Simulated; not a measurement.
# ZrN: relaxing cell and atoms and phonons, part 2 of 2

Aim: for ZrN, 2 runs in a chain (relaxing cell and atoms and phonons).

DFT PBE, scalar-relativistic, plane waves, PAW. The steps go on from the part before.

### Step 3. Phonons: mesh 16×16×16

The COD entry's cell or inner coordinates are ideal or old and differ from later refinements, so a difference from it is no clean test against experiment.

It takes the final geometry of step 2.

input.yaml

```yaml
crystal:
  lattice:
    - [0.0, 2.2238170032, 2.2238170032]
    - [2.2238170032, 0.0, 2.2238170032]
    - [2.2238170032, 2.2238170032, 0.0]
  atoms:
    - { symbol: Zr, position: [0.5, 0.5, 0.5] }
    - { symbol: "N", position: [0.0, 0.0, 0.0] }
scf:
  occupations: { method: methfessel_paxton, width: 0.1 }
output:
  forces: true
  stress: true
  eigenvalues: true
kpoints:
  mp_grid: { grid: [16, 16, 16] }
hamiltonian:
  xc: pbe
phonons:
  method: dfpt
  dielectric: false
  eigenvectors: false
  qmesh: [4, 4, 4]
  qpath:
    path:
      - [[0.0, 0.0, 0.0], [0.5, 0.0, 0.5], [0.625, 0.25, 0.625]]
      - [[0.375, 0.375, 0.75], [0.0, 0.0, 0.0], [0.5, 0.5, 0.5], [0.5, 0.25, 0.75], [0.5, 0.0, 0.5]]
    npoints: 20
```

On the command line:

```bash
$ dft run input.yaml --threads 4 --pin off --max-ram 12288MiB --backend cpu --events-out ev --progress --plain --runs-dir out
```

Output:

```text
Warning: RAYON_NUM_THREADS=4 ignored (pool sized by the plan → 4); use --threads N
Engine: dft, x86_64-unknown-linux-gnu
Pseudopotentials: kind: paw
Pseudopotential: Zr, paw, valence charge 12, recommended cutoff 420 eV (normal), Zr.paw
Pseudopotential: N, paw, valence charge 5, recommended cutoff 420 eV (normal), N.paw
Functional definition: PBE
  parameter kappa = 0.804
  parameter beta = 0.06672455060314922
  exchange = pbe_x(kappa = kappa, mu = beta*pi^2/3)
  correlation = pbe_c(beta = beta)
Crystal: 2 atoms, lattice volume = 21.995 Å³
Basis set: ecut = 420 eV, 411 PW (Γ), exchange–correlation on 48×48×48 points (8 copies of the dense FFT grid, shifted against one another)
Bands: 13, of which v1, the nominal top of the filled ones, is band 9 counted from 1 (8 counted from 0)
Symmetry: 48 space group operations
k-points: 145 of 4096
Non-local potential: Zr, projectors of the file, l = 0: 3, l = 1: 2, l = 2: 2, l = 3: 2
Non-local potential: N, projectors of the file, l = 0: 2, l = 1: 2, l = 2: 1
PAW form: soft (Blöchl's): semilocal exchange-correlation on the pseudo side does not see the compensation charge
PAW one-centre angular grid: Zr, 590 points (default); XC on 64 Gauss nodes
PAW one-centre angular grid: N, 110 points (default); XC on 64 Gauss nodes
Initial density: superposition of atomic densities (neutral atoms: chi_scale 0, normalization atom), corrected by the library's trained network
Initial wavefunctions: pseudopotential atomic-orbital guess
Functional: x = pbe(κ = 0.804, μ = 0.2195149727645171), c = pbe(β = 0.06672455060314922)
SCF iter   1: F=—  HF=-4571.117508 eV  |F-HF|=—  |Δ(HF+E_count)|=         —  Δρ=8.15e-4  dr2=5.10e-5  ethr=1.77e-3  ⟨swp⟩=5.0  Hψ=9250  notcnv=0
preconditioner: auto → none  [metal: Δε(μ)=0.015 eV  Ē_g=19.442 eV  σ=0.100 eV  W_gap=0.13  n_scr=8 (ndim 8)  ℏωp=30.7 eV  f_vac=0.000  D(μ)=0.84/eV (n_scr^D=8)  sad-step TF]
SCF iter   2: F=—  HF=-4571.117431 eV  |F-HF|=—  |Δ(HF+E_count)|=   7.76e-5  S|Δr|=    0.00e0  Δρ=5.12e-4  dr2=3.07e-5  ethr=3.00e-7  ⟨swp⟩=2.4  Hψ=4382  notcnv=0
SCF iter   3: F=—  HF=-4571.117460 eV  |F-HF|=—  |Δ(HF+E_count)|=   2.91e-5  S|Δr|=    0.00e0  Δρ=1.88e-4  dr2=4.13e-6  ethr=1.80e-7  ⟨swp⟩=2.0  Hψ=3080  notcnv=0
SCF iter   4: F=—  HF=-4571.117458 eV  |F-HF|=—  |Δ(HF+E_count)|=   1.93e-6  S|Δr|=    0.00e0  Δρ=6.32e-5  dr2=3.74e-7  ethr=2.43e-8  ⟨swp⟩=2.5  Hψ=3154  notcnv=0
SCF iter   5: F=—  HF=-4571.117458 eV  |F-HF|=—  |Δ(HF+E_count)|=   3.39e-7  S|Δr|=    0.00e0  Δρ=8.94e-6  dr2=1.18e-8  ethr=2.20e-9  ⟨swp⟩=2.5  Hψ=3070  notcnv=0
SCF iter   6: F=—  HF=-4571.117458 eV  |F-HF|=—  |Δ(HF+E_count)|=   3.07e-9  S|Δr|=    0.00e0  Δρ=3.58e-6  dr2=1.45e-9  ethr=6.96e-11  ⟨swp⟩=2.9  Hψ=3122  notcnv=0
SCF iter   7: F=—  HF=-4571.117458 eV  |F-HF|=—  |Δ(HF+E_count)|=  5.58e-10  S|Δr|=    0.00e0  Δρ=1.29e-6  dr2=1.67e-10  ethr=8.51e-12  ⟨swp⟩=2.7  Hψ=3073  notcnv=0
SCF iter   8: F=-4571.117458 eV  HF=-4571.117458 eV  |F-HF|=9.09e-13  |Δ(HF+E_count)|=  6.73e-11  S|Δr|=    0.00e0  Δρ=3.18e-8  dr2=5.70e-14  ethr=1.00e-12  ⟨swp⟩=4.7  Hψ=8887  notcnv=0
the search or the solves at the SCF's close seem to have found levels that the self-consistency loop had missed (the run counts 1). By its estimate they hold under 1e-12 electrons; where the run keeps them, the occupations were computed again with them
SCF 1 converged in 8 iterations: F = -4571.117458 eV  dr2 = 5.70e-14
phonons: the bands overlap, so this run is a metal and interpolates without the dipole-dipole term. If the crystal is really an insulator or semiconductor, its LO-TO splitting is missing
NSCF: frozen V_eff on 145 k-points
NSCF: frozen V_eff on 349 k-points
DFPT response loops at q = (0, 0, 0) (fractional): preconditioner auto → Kerker (q_TF=auto, 2.614 Å⁻¹) (partly filled bands, converged f_vac=0.000); β = 1.00, the filter's whole step (`scf.mixing.beta` (0.50) is not read by the response loops under this deck's `scf.mixing.preconditioner`; to damp them name `kerker` or `kerker_dos`, under which they read `scf.mixing.beta`, and type it under 1.00, their step now; both keys bind the ground state too); Broyden in place of MSR1
NSCF: frozen V_eff on 4352 k-points
DFPT response loops at q = (0, 0, 0.25) (fractional): mixed as the last ones told, above
NSCF: frozen V_eff on 2196 k-points
DFPT response loops at q = (0, 0, -0.5) (fractional): mixed as the last ones told, above
NSCF: frozen V_eff on 2320 k-points
DFPT response loops at q = (0, 0.25, 0.25) (fractional): mixed as the last ones told, above
NSCF: frozen V_eff on 8192 k-points
DFPT response loops at q = (0, 0.25, -0.5) (fractional): mixed as the last ones told, above
NSCF: frozen V_eff on 4352 k-points
DFPT response loops at q = (0, 0.25, -0.25) (fractional): mixed as the last ones told, above
NSCF: frozen V_eff on 1242 k-points
DFPT response loops at q = (0, -0.5, -0.5) (fractional): mixed as the last ones told, above
NSCF: frozen V_eff on 2320 k-points
DFPT response loops at q = (0.25, -0.5, -0.25) (fractional): mixed as the last ones told, above
SCF converged after 8 iterations
Stability not checked: this state was not tested for a lower state beside it, because cold or Methfessel-Paxton smearing, or corrected tetrahedra, fill the levels in a way that the test cannot read (fill_not_monotonic; see scf.lower_state_search)
Free energy (F): -4571.117458 eV
Harris-Foulkes:  -4571.117458 eV  (|F-HF|=9.09e-13)
Internal energy: -4571.116857 eV  (E = F + TS)
E sigma→0 (E₀):  -4571.117308 eV
Entropy (-TS):   -0.000601 eV (-0.300 meV/atom)
Fermi energy:    19.445583 eV
Step filling:    the computed levels leave a gap of 0.0169 eV = 0.2 smearing widths at the electron count; against every level under it full and every level over it empty, smearing changes F+E_penalty+E_count by -0.461 meV and its σ→0 estimate by -0.311 meV
--- Per-component energies (eV) ---
  E_band       = 3.748357
  E_kinetic    = 474.781830
  E_local      = -570.090691  (includes V_loc(G=0)·N_el)
  E_nonlocal   = 123.505606
  E_hartree    = 174.007745
  E_xc         = -226.369123
  E_vxc        = -273.576162  (∫ρ·V_xc dr)
  E_paw        = -3080.952929  (= ΣΔE_a)
  E_vpaw       = -98.887834  (= ΣTr[D̂ρ^β])
  E_aug_tail   = 0.000121  (compensation charges beyond the density's cutoff)
  E_ewald      = -1465.999416
  E_smearing   = -0.000601  (= −TS)
  E_closure    = 0.000000  (closes the sum)
  Σ components = -4571.117458   (vs F -4571.117458, Δ=0.00e0)
--- Forces (eV/Å), atoms counted from 1 ---
  atom   1  Zr     0.00000000    -0.00000000    -0.00000000
  atom   2  N     -0.00000000     0.00000000     0.00000000
  max |Σ_I F_I| component: 1.16e-29 eV/Å
--- Stress (GPa, compression-positive) ---
       30.011508       0.000000       0.000000
       -0.000000      30.011508       0.000000
        0.000000       0.000000      30.011508
  P = ⅓ Tr σ = 30.0115 GPa (300.115 kbar)
--- Band table (eV; the first three rows and the last of 145) ---
  k-point 0: bands = ["-29.9013", "-7.4127", "-7.4127", "-7.4127", "2.7908", "16.6692", "16.6692", "16.6692", "19.0048", "19.0048", "19.0048", "21.2446", "21.2446"]
  k-point 1: bands = ["-29.8934", "-7.4837", "-7.4173", "-7.4173", "2.8913", "16.3057", "16.4029", "16.4029", "19.1410", "19.1410", "19.1438", "21.5786", "21.5786"]
  k-point 2: bands = ["-29.8708", "-7.6803", "-7.4305", "-7.4305", "3.1745", "15.4778", "15.8045", "15.8045", "19.4132", "19.4912", "19.4912", "22.4281", "22.4281"]
  k-point 144: bands = ["-29.6195", "-8.2963", "-8.2963", "-8.0004", "3.9999", "13.6575", "14.6308", "14.6308", "20.5856", "20.5856", "24.6472", "24.9182", "26.1999"]
--- Phonons (Γ-DFPT): 2 representative perturbations + reference (Σ response iterations 6) ---
  ASR residual: 2.583e-6 → 0.000e0 eV/Å²; symmetrization residual: 1.550e-6 eV/Å²
  ASR residual per site (eV/Å²): 2.58e-6 2.16e-6
  Γ frequencies (cm⁻¹): 0.00 0.00 0.00 562.56 562.56 562.56
--- Phonons (arbitrary-q DFPT): 8 irreducible q on the 4×4×4 mesh ---
  q = [0.0000, 0.0000, 0.0000] (star 1, of the zone-centre solve; hermiticity 2.19e-7, symmetrization 4.80e-14): 0.00 0.00 0.00 562.56 562.56 562.56
  q = [0.0000, 0.0000, 0.2500] (star 8, 2 solved perturbations on 2176 of 4096 k-point pairs; hermiticity 1.52e-7, symmetrization 1.66e-14): 152.37 152.37 230.91 557.97 581.05 581.05
  q = [0.0000, 0.0000, -0.5000] (star 4, 2 solved perturbations on 1098 of 4096 k-point pairs; hermiticity 3.91e-14, symmetrization 6.19e-14): 192.09 192.09 232.41 542.56 564.63 564.63
  q = [0.0000, 0.2500, 0.2500] (star 6, 4 solved perturbations in 3616 linear systems a pass and spin channel, the states on 1160 of 4096 k-point pairs; hermiticity 1.63e-7, symmetrization 5.80e-15): 147.79 147.79 224.37 553.24 553.24 583.41
  q = [0.0000, 0.2500, -0.5000] (star 24, 4 solved perturbations in 12544 linear systems a pass and spin channel, the states on 4096 of 4096 k-point pairs; hermiticity 1.12e-7, symmetrization 2.40e-14): 195.61 206.78 250.24 541.75 565.35 577.02
  q = [0.0000, 0.2500, -0.2500] (star 12, 4 solved perturbations in 6672 linear systems a pass and spin channel, the states on 2176 of 4096 k-point pairs; hermiticity 1.52e-7, symmetrization 3.08e-14): 186.43 197.32 239.59 534.10 562.16 580.36
  q = [0.0000, -0.5000, -0.5000] (star 3, 4 solved perturbations in 1940 linear systems a pass and spin channel, the states on 621 of 4096 k-point pairs; hermiticity 8.13e-8, symmetrization 2.01e-14): 215.23 215.23 253.11 540.64 567.39 567.39
  q = [0.2500, -0.5000, -0.2500] (star 6, 4 solved perturbations in 3498 linear systems a pass and spin channel, the states on 1160 of 4096 k-point pairs; hermiticity 1.10e-7, symmetrization 3.37e-14): 186.92 235.78 235.78 535.98 535.98 551.16
  sum rule: each row above includes the acoustic sum rule's correction from the zone centre's row sums; it moved no ω² by more than (0.21 cm⁻¹)²
  mesh force constants: q→R imaginary residual 3.78e-18; ASR residual 2.583e-6 → 0.000e0 eV/Å²; symmetrization residual 8.882e-15 eV/Å²
  interpolated dispersion: 122 rows × 6 modes
  density of states and harmonic sums: on the 24×24×24 q-mesh, interpolated from the force constants of a 4×4×4 supercell (no non-analytic term)
  largest difference from the sums on the solved wave vectors: F 9.86e-3 eV, S 1.39e-5 and C_V 4.02e-6 eV/K
  zero-point energy: 0.142170 eV/cell   skipped modes (ω ≤ 0): 3   left out of the sums: 3.62e-5 of the cell's modes: C_V's classical limit lies that fraction below 3 k_B per atom; for a crystal, a wire or a layer, F and S can be off by more, and a phonons.interpolated_qmesh denser along its periods is the remedy for the sampling
```

Wall time 2.8 min (4 threads of Intel Xeon Platinum 8488C (Sapphire Rapids), shared host); peak memory 3.1 GiB.

From phbands.tsv, interpolated from the 4×4×4 mesh, the frequencies at the labelled points (cm⁻¹; i: imaginary):

```
point              frequencies
    X  215 215 253 541 567 567
    U  206 220 243 519 564 576
    K  206 220 243 519 564 576
    L  192 192 232 543 565 565
    W  187 236 236 536 536 551
```

Phonon density of states in bins of 20 cm⁻¹:

bin centre (cm⁻¹), share of modes (%) and a bar:
```
       10        0.0 
       30        0.0 
       50        0.1 
       70        0.3 
       90        0.5 #
      110        0.7 #
      130        1.1 #
      150        1.7 ##
      170        3.4 ####
      190       15.5 ###################
      210        8.1 ##########
      230        7.9 #########
      250       10.6 #############
      270        0.0 
      290        0.0 
      310        0.0 
      330        0.0 
      350        0.0 
      370        0.0 
      390        0.0 
      410        0.0 
      430        0.0 
      450        0.0 
      470        0.0 
      490        0.0 
      510        0.1 
      530        5.4 ######
      550       16.2 ####################
      570       24.9 ##############################
      590        3.3 ####
```

phthermo.tsv, divided by the number of atoms:

```csv
T (K),F_vib (meV),S (k_B),C_V (k_B)
0,71.1,0.00,0.00
10,71.1,0.00,0.00
20,71.1,0.00,0.01
30,71.1,0.01,0.03
40,71.1,0.02,0.08
50,71.0,0.05,0.18
60,71.0,0.09,0.30
70,70.9,0.15,0.43
80,70.7,0.22,0.56
90,70.5,0.29,0.68
100,70.2,0.37,0.80
110,69.9,0.45,0.91
120,69.4,0.53,1.01
130,68.9,0.62,1.11
140,68.4,0.70,1.21
150,67.7,0.79,1.30
160,67.0,0.88,1.39
170,66.2,0.96,1.47
180,65.4,1.05,1.55
190,64.4,1.14,1.63
200,63.4,1.22,1.70
210,62.3,1.31,1.77
220,61.1,1.39,1.84
230,59.9,1.47,1.90
240,58.6,1.56,1.95
250,57.2,1.64,2.01
260,55.8,1.72,2.06
270,54.3,1.79,2.11
280,52.7,1.87,2.15
290,51.0,1.95,2.19
300,49.3,2.02,2.23
310,47.6,2.10,2.27
320,45.7,2.17,2.30
330,43.8,2.24,2.34
340,41.9,2.31,2.37
350,39.8,2.38,2.39
360,37.8,2.45,2.42
370,35.6,2.51,2.45
380,33.4,2.58,2.47
390,31.2,2.64,2.49
400,28.9,2.71,2.51
410,26.5,2.77,2.53
420,24.1,2.83,2.55
430,21.6,2.89,2.57
440,19.1,2.95,2.59
450,16.5,3.01,2.60
460,13.9,3.07,2.62
470,11.3,3.12,2.63
480,8.5,3.18,2.64
490,5.8,3.23,2.66
500,3.0,3.29,2.67
510,0.1,3.34,2.68
520,-2.8,3.39,2.69
530,-5.7,3.44,2.70
540,-8.7,3.49,2.71
550,-11.8,3.54,2.72
560,-14.8,3.59,2.73
570,-17.9,3.64,2.74
580,-21.1,3.69,2.75
590,-24.3,3.74,2.76
600,-27.5,3.78,2.76
610,-30.8,3.83,2.77
620,-34.1,3.87,2.78
630,-37.5,3.92,2.78
640,-40.9,3.96,2.79
650,-44.3,4.01,2.80
660,-47.8,4.05,2.80
670,-51.3,4.09,2.81
680,-54.8,4.13,2.81
690,-58.4,4.17,2.82
700,-62.0,4.21,2.82
710,-65.7,4.25,2.83
720,-69.4,4.29,2.83
730,-73.1,4.33,2.84
740,-76.8,4.37,2.84
750,-80.6,4.41,2.84
760,-84.4,4.45,2.85
770,-88.3,4.48,2.85
780,-92.2,4.52,2.86
790,-96.1,4.56,2.86
800,-100.0,4.59,2.86
810,-104.0,4.63,2.87
820,-108.0,4.66,2.87
830,-112.0,4.70,2.87
840,-116.1,4.73,2.87
850,-120.2,4.77,2.88
860,-124.3,4.80,2.88
870,-128.4,4.83,2.88
880,-132.6,4.87,2.88
890,-136.8,4.90,2.89
900,-141.1,4.93,2.89
910,-145.3,4.96,2.89
920,-149.6,5.00,2.89
930,-153.9,5.03,2.90
940,-158.3,5.06,2.90
950,-162.7,5.09,2.90
960,-167.1,5.12,2.90
970,-171.5,5.15,2.90
980,-175.9,5.18,2.91
990,-180.4,5.21,2.91
1000,-184.9,5.24,2.91
```

### Step 4. Results

What follows sums up all 2 parts.

```
step  volume (Å³/atom)  pressure (GPa)  energy (eV)  gap on the mesh (eV)   time
   2             11.00            30.0    -4571.116                  0.00  5.8 s
```

| quantity | value |
| --- | --- |
| highest frequency on the q mesh | 583 cm⁻¹ |
| zero-point energy | 71.1 meV/atom |
| S and C_V at 300 K | 2.02 and 2.23 k_B/atom |

**Reading.** On the 4×4×4 q mesh all modes are real. At 300 K the heat capacity has reached 74 % of the Dulong–Petit value: stiff, high modes are still partly frozen out. The final runs have no spin polarisation, so no magnetic state was tried and one may lie lower.
